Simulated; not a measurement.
**MgH2O2: Wannier inputs, tried as typed**

Aim: run 3 Wannier inputs for MgH2O2 as typed, and read from each log whether it ends well.

Program: an electronic-structure code. Level of theory: plane waves, PAW; the settings change from run to run, as each input shows. These are calculated values, not measurements.

1 further run of the same task is left out (it didn't finish).

### 1 The structure to begin with

It takes space group P-3m1 (No. 164, trigonal). Conventional cell: a = 3.134 Å, b = 3.134 Å, c = 4.613 Å, α = 90.00°, β = 90.00°, γ = 120.00°. Mg (site symmetry -3m) is surrounded by 6 O at 2.09 Å. Around H (site symmetry 3m) lie 1 O at 0.96 Å. O (site symmetry 3m) has 1 H at 0.96 Å as nearest neighbours.

Structure file:

```cif
data_structure
_symmetry_space_group_name_H-M 'P 1'
_symmetry_Int_Tables_number 1
_cell_length_a 3.1337
_cell_length_b 3.1337
_cell_length_c 4.6125
_cell_angle_alpha 90.000
_cell_angle_beta 90.000
_cell_angle_gamma 60.000
_cell_volume 39.23
loop_
_atom_site_label
_atom_site_type_symbol
_atom_site_fract_x
_atom_site_fract_y
_atom_site_fract_z
_atom_site_occupancy
Mg1 Mg 0.00000 0.00000 0.00000 1
H1 H 0.33333 0.33333 0.56674 1
H2 H 0.66667 0.66667 0.43326 1
O1 O 0.33333 0.33333 0.77512 1
O2 O 0.66667 0.66667 0.22488 1
```

Cell and atoms come from an earlier r2SCAN+rVV10 relaxation.

### 2 Input 1

File input.yaml:

```yaml
crystal:
  lattice:
    - [2.7138730028, -1.5668537545, -4.06e-06]
    - [2.7138730028, 1.5668537545, -4.06e-06]
    - [-5.8999e-06, 0.0, 4.6125087271]
  atoms:
    - { symbol: Mg, position: [0.0, 0.0, 0.0] }
    - { symbol: H, position: [0.333333505, 0.333333505, 0.5667370178] }
    - { symbol: H, position: [0.666666495, 0.666666495, 0.4332629822] }
    - { symbol: O, position: [0.3333328487, 0.3333328487, 0.7751173197] }
    - { symbol: O, position: [0.6666671513, 0.6666671513, 0.2248826803] }
kpoints:
  mp_grid: { grid: [9, 9, 4] }
  band_path:
    path:
      - [[0.0, 0.0, 0.0], [4.959664576446e-07, 0.5, -1.17915678799e-06], [-0.3333328373668, 0.3333333333333, -1.169643559753e-12], [0.0, 0.0, 0.0], [-3.088638801234e-23, -3.088638801234e-23, 0.4999999999981], [4.959664576424e-07, 0.5, 0.4999988208413], [-0.3333328373668, 0.3333333333333, 0.4999999999969], [-3.088638801234e-23, -3.088638801234e-23, 0.4999999999981]]
      - [[4.959664576424e-07, 0.5, 0.4999988208413], [4.959664576446e-07, 0.5, -1.17915678799e-06]]
      - [[-0.3333328373668, 0.3333333333333, 0.4999999999969], [-0.3333328373668, 0.3333333333333, -1.169643559753e-12]]
    npoints: 10
hamiltonian:
  xc: pbe
scf:
  occupations: { method: fixed }
  n_extra_bands: 7
output:
  forces: false
  stress: false
  eigenvalues: true
  wannier:
    kmesh: [6, 6, 4]
    projections: [{ species: Mg, l: s, shell: 3 }, { species: O, l: p, shell: 2 }]
    minimise: true
    write_hr: true
    conv_tol: 1.0e-08
    max_iter: 1000
    disentanglement: { window: [-9.82, 17.93], frozen_window: [-3.27, 9.87] }
```

On the command line:

```
dft run input.yaml --threads 2 --pin off --max-ram 29491MiB --backend cpu --events-out ev --progress --plain --runs-dir out
```

Standard output:

```text
Warning: the atoms were moved onto the symmetric positions of the space group found under crystal.symmetry.tolerance 1.0e-5 (fractional; no operation is sought that the atoms, as they stand in a round, miss by more than twice it, and no atom is moved by as much as it), and the run uses the moved positions. Before a round's move an operation carried an atom to 4.56e-6 Å from where it should land, the largest such distance. Atom 3 (counting from 0) moved farthest, by 2.63e-6 Å; the longest move in fractions of the cell, of whichever atom, is 0.06 of the tolerance, in 1 round. To run the atoms as typed, lower crystal.symmetry.tolerance until the operations that they miss are no longer found, or set crystal.symmetry.detect: false (a key that needs symmetry detection or time reversal refuses this as the deck is read). The positions used, in the order of the run's atom list: position: [0.0, 0.0, 0.0]; position: [0.3333333333333333, 0.3333333333333333, 0.5667370178]; position: [0.6666666666666666, 0.6666666666666666, 0.4332629822]; position: [0.3333333333333333, 0.3333333333333333, 0.7751173197]; position: [0.6666666666666666, 0.6666666666666666, 0.2248826803]; The lattice was moved too: crystal.lattice misses the space group found at crystal.symmetry.tolerance 1.0e-5 in a digit that the deck types, which is why this is a warning: making the lattice exact moves one of its numbers by a whole unit of that number's last typed decimal, or more. The operation that it misses by the most changes a squared length by the fraction 5.10e-6. The run uses the lattice that is a stretch of the typed one, with no rotation, onto the one that keeps every operation to a double's rounding (on a very oblique basis the stretch itself rounds by more); the deck's lattice vector that moved farthest moved by 6.40e-6 Å. To run the lattice as typed, set crystal.symmetry.tolerance under 5.10e-6, the least fraction by which an operation that the lattice misses changes a squared length (the same key also sets how far an atom may lie from its image, so lowering it can lose operations that the atoms keep only within it), or set crystal.symmetry.detect: false, as for the atoms. crystal.lattice made exact, in Å and degrees: [[2.7138716568138626, -1.5668545316075886, -2.943315158110632e-7], [2.7138716568138626, 1.5668545316075886, -2.943315158110632e-7], [5.00247195526581e-7, 5.079615325852581e-22, 4.612508727103746]]. Pasted over the deck's crystal.lattice, beside positions in fractional coordinates, it runs the same cell (given as lengths and angles, that cell in the form's own orientation, a rigid turn of the misfit's size from the one run here, for which a checkpoint.post_process_only pass over this run's state can be refused: where this run relaxes nothing, give such a pass this deck's own crystal.lattice, as typed; behind a relaxation, as crystal.lattice, the state's own cell, identity.cell in its checkpoint.json), and a matrix so pasted ends this notice, except on a very skew basis of the lattice, where the rounding of the pasted numbers themselves can read as a misfit: the cell is then moved again, and that move is told again. The lattice as run is in this notice's lattice.as_run_ang field (Run.prep()["deck_notices"] in Python, the deck_notice line of an events file, deck_notices of dft run --dry-run=json, or deck_notices in record.json in the deck's checkpoint.write directory).
scf.n_extra_bands = 7 over 12 filled bands (N_el = 24.0): the run solves 19 bands
Engine: dft, x86_64-unknown-linux-gnu
Pseudopotentials: kind: paw
Pseudopotential: Mg, paw, valence charge 10, recommended cutoff 420 eV (normal), Mg.paw
Pseudopotential: H, paw, valence charge 1, recommended cutoff 420 eV (normal), H.paw
Pseudopotential: O, paw, valence charge 6, recommended cutoff 420 eV (normal), O.paw
Functional definition: PBE
  parameter kappa = 0.804
  parameter beta = 0.06672455060314922
  exchange = pbe_x(kappa = kappa, mu = beta*pi^2/3)
  correlation = pbe_c(beta = beta)
Crystal: 5 atoms, lattice volume = 39.227 Å³
Basis set: ecut = 420 eV, 759 PW (Γ)
Bands: 19, of which v1, the nominal top of the filled ones, is band 12 counted from 1 (11 counted from 0)
Symmetry: 12 space group operations
Space group: P-3m1 (ITA 164), of the structure as read, at distance tolerance 3.4e-5 Å
k-points: 43 of 324
Non-local potential: Mg, projectors of the file, l = 0: 3, l = 1: 2, l = 2: 1
Non-local potential: H, projectors of the file, l = 0: 2, l = 1: 1
Non-local potential: O, projectors of the file, l = 0: 2, l = 1: 2, l = 2: 1
PAW form: soft (Blöchl's): semilocal exchange-correlation on the pseudo side does not see the compensation charge
PAW one-centre angular grid: Mg, 110 points (default); XC on 64 Gauss nodes
PAW one-centre angular grid: H, 110 points (default); XC on 64 Gauss nodes
PAW one-centre angular grid: O, 110 points (default); XC on 64 Gauss nodes
Initial density: superposition of atomic densities (neutral atoms: chi_scale 0, normalization atom), corrected by the library's trained network
Initial wavefunctions: pseudopotential atomic-orbital guess
Functional: x = pbe(κ = 0.804, μ = 0.2195149727645171), c = pbe(β = 0.06672455060314922)
SCF iter   1: F=—  HF=-3094.064545 eV  |F-HF|=—  |Δ(HF+E_count)|=         —  Δρ=1.38e-3  dr2=4.60e-4  ethr=1.77e-3  ⟨swp⟩=4.4  Hψ=3567  notcnv=0  defer=185
preconditioner: auto → none  [insulator: Δε(μ)=4.596 eV  Ē_g=18.933 eV  n_scr=8 (ndim 8)  ℏωp=23.7 eV  f_vac=0.031  ε∞_Penn≈2.6]
SCF iter   2: F=—  HF=-3094.063844 eV  |F-HF|=—  |Δ(HF+E_count)|=   7.01e-4  Δρ=7.76e-4  dr2=1.07e-4  ethr=1.92e-6  ⟨swp⟩=2.0  Hψ=1720  notcnv=0  defer=215
SCF iter   3: F=—  HF=-3094.063565 eV  |F-HF|=—  |Δ(HF+E_count)|=   2.79e-4  Δρ=3.28e-4  dr2=2.79e-5  ethr=4.47e-7  ⟨swp⟩=2.0  Hψ=1162  notcnv=0  defer=215
SCF iter   4: F=—  HF=-3094.063508 eV  |F-HF|=—  |Δ(HF+E_count)|=   5.71e-5  Δρ=8.80e-5  dr2=1.38e-6  ethr=1.16e-7  ⟨swp⟩=2.0  Hψ=1157  notcnv=0  defer=193
SCF iter   5: F=—  HF=-3094.063507 eV  |F-HF|=—  |Δ(HF+E_count)|=   4.07e-7  Δρ=3.49e-5  dr2=1.48e-7  ethr=5.77e-9  ⟨swp⟩=2.0  Hψ=1212  notcnv=0  defer=196
SCF iter   6: F=-3094.063507 eV  HF=-3094.063507 eV  |F-HF|=6.93e-9  |Δ(HF+E_count)|=   9.62e-8  Δρ=4.96e-6  dr2=3.17e-9  ethr=4.17e-10  ⟨swp⟩=7.7  Hψ=3266  notcnv=0
SCF 1 converged in 6 iterations: F = -3094.063507 eV  dr2 = 3.17e-9
NSCF: frozen V_eff on 93 k-points
NSCF: frozen V_eff on 27 k-points
the Wannier pass solved 27 of the 144 points of its mesh, and has the states at the others by symmetry: states obtained by the crystal's operations at points that were solved too leave a residual of 2.80e-13 eV (read by the count's bands and the next), within 8.33e-6 eV
NSCF: frozen V_eff on 27 k-points
the Wannier pass solved 27 of the 144 points of its mesh, and has the states at the others by symmetry: states obtained by the crystal's operations at points that were solved too leave a residual of 3.45e-13 eV (read by the count's bands and the next), within 8.33e-6 eV
SCF converged after 6 iterations
Free energy (F): -3094.063507 eV
Harris-Foulkes:  -3094.063507 eV  (|F-HF|=6.93e-9)
Internal energy: -3094.063507 eV  (E = F + TS)
E sigma→0 (E₀):  -3094.063507 eV
Fermi energy:    3.596613 eV
--- Per-component energies (eV) ---
  E_band       = -389.633763
  E_kinetic    = 460.441863
  E_local      = -2453.074228  (includes V_loc(G=0)·N_el)
  E_nonlocal   = 194.887966
  E_hartree    = 880.438785
  E_xc         = -196.449363
  E_vxc        = -251.419492  (∫ρ·V_xc dr)
  E_paw        = -610.540585  (= ΣΔE_a)
  E_vpaw       = -101.352720  (= ΣTr[D̂ρ^β])
  E_aug_tail   = 0.002664  (compensation charges beyond the density's cutoff)
  E_ewald      = -1369.770610
  E_smearing   = -0.000000  (= −TS)
  E_closure    = 0.000000  (closes the sum)
  Σ components = -3094.063507   (vs F -3094.063507, Δ=0.00e0)
--- Band table (eV; the first three rows and the last of 43) ---
  k-point 0: bands = ["-68.1888", "-34.9583", "-34.9269", "-34.9269", "-14.7866", "-13.4197", "-3.3671", "0.3576", "2.8666", "2.8666", "3.5966", "3.5966", "8.1930", "12.0172", "16.5731", "18.6674", "20.7699", "20.7699", "21.7167"]
  k-point 1: bands = ["-68.1888", "-34.9584", "-34.9269", "-34.9269", "-14.6174", "-13.6494", "-2.9141", "-0.2870", "2.9390", "2.9390", "3.5196", "3.5196", "8.9601", "12.2369", "15.8994", "17.6981", "20.4608", "20.4608", "21.2961"]
  k-point 2: bands = ["-68.1888", "-34.9585", "-34.9269", "-34.9269", "-14.2500", "-14.0755", "-2.0634", "-1.3003", "3.0384", "3.0384", "3.4151", "3.4151", "9.9460", "12.2070", "15.7495", "16.3367", "20.4664", "20.4664", "20.5907"]
  k-point 42: bands = ["-68.1854", "-34.9553", "-34.9553", "-34.9496", "-13.6842", "-13.6842", "-1.7587", "-1.7587", "1.2871", "1.8083", "2.2971", "2.2971", "13.4965", "13.4965", "14.2540", "16.6599", "16.9937", "16.9937", "21.9917"]
Wannier search: line search 1 of at most 1000: gauge-dependent spread (as the search counts it) 0.2482149 Å², largest recent change 1.1e-1 Å² and fall left 7.3e-5 Å² against conv_tol 1.0e-8 Å², 0 stops escaped
```

Run time: 3 s. Hardware: 2 threads of AMD EPYC 7R13 (Zen 3), shared host; peak memory 0.46 GiB.

The windows are typed on the program's own energy scale, on which the last band filled by count tops at 3.60 eV.

The head of wannier.spreads.toml:

```toml
omega_i_ang2 = 6.774116121782839
omega_d_ang2 = 0.0005513412131842227
omega_od_ang2 = 0.18609707853077773
omega_total_ang2 = 6.960764541526801
least_projectability = -1.426499174718771e-17
b_vectors_match_mmn = true
n_iter = 29
converged = true
rejected_fitted_steps = 1
dis_converged = true
dis_n_iter = 34
dis_n_moved = 1
dis_level_miss = 0.00473006665435426
```

The functions (centres in Å, on-site energies from the top of the filled bands):

| n | x | y | z | spread (Å²) | on-site (eV) | nearest atoms | distance (Å) |
| --- | --- | --- | --- | --- | --- | --- | --- |
| 1 | 0.000 | 0.000 | -2.306 | 2.351 | 7.383 | 6 atoms | 1.84 |
| 2 | 1.755 | 0.095 | 3.577 | 0.768 | -2.428 | O4 | 0.11 |
| 3 | 1.919 | 0.000 | 3.577 | 0.768 | -2.428 | O4 | 0.11 |
| 4 | 1.755 | -0.095 | 3.577 | 0.768 | -2.428 | O4 | 0.11 |
| 5 | 3.673 | -0.095 | 1.035 | 0.768 | -2.428 | O5 | 0.11 |
| 6 | 3.509 | 0.000 | 1.035 | 0.768 | -2.428 | O5 | 0.11 |
| 7 | 3.673 | 0.095 | 1.035 | 0.768 | -2.428 | O5 | 0.11 |

Along the path each interpolated band stays within 0.00, 0.01, 0.01, 0.00, 0.01, 0.00, 1.05 eV of the nearest computed level, from the lowest band up; bands outside the frozen window needn't match, and between the mesh's points a coarse mesh lets the others stray too.

Misses of an eV or more mean that the model does not follow those bands.

The least projectability is 0.00: some state is hardly reached by the trial orbitals.

[end of part 1 of 2]
